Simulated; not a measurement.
Crystal: SnS.

```
CELL_PARAMETERS angstrom
0.00000 3.26514 3.26514
3.26514 0.00000 3.26514
3.26514 3.26514 0.00000
ATOMIC_POSITIONS crystal
Sn 0.00000 0.00000 0.00000
S 0.25000 0.25000 0.25000
```

Measurements of this composition are mostly on another form, of space group No. 62.

Base run:

```yaml
Program: an electronic-structure code
Functional: HSE(alpha, omega)
Potentials_or_basis: all-electron PAW datasets made for the crystal
Cutoff: 270 eV (chosen from the basis error)
k_mesh: 4 × 4 × 4
Occupations: fermi-dirac, width 0.05 eV
Spin: no spin polarisation
```

Its results: band gap on the k mesh 0.26 eV, indirect (least direct gap 0.83 eV); pressure -0.3 GPa.

**Question.** The run is repeated on the same cell with these changes: share of exact exchange from 0.05 to 0.15. What comes out?

**Answer.** Band gap on the k mesh 0.41 eV, indirect (least direct gap 1.01 eV); pressure -0.5 GPa.

Caveats: spin-orbit coupling is left out, which moves the levels of the heavy elements.

A k mesh can miss the band edges.

Timing: of two timed runs behind this (HSE(alpha single point; inputs of 2 atoms), the shorter took 36 s of wall time and the longer 43 s, on one thread of Arm Neoverse V2. The hosts were shared, so the times are rough. The program was a development build.
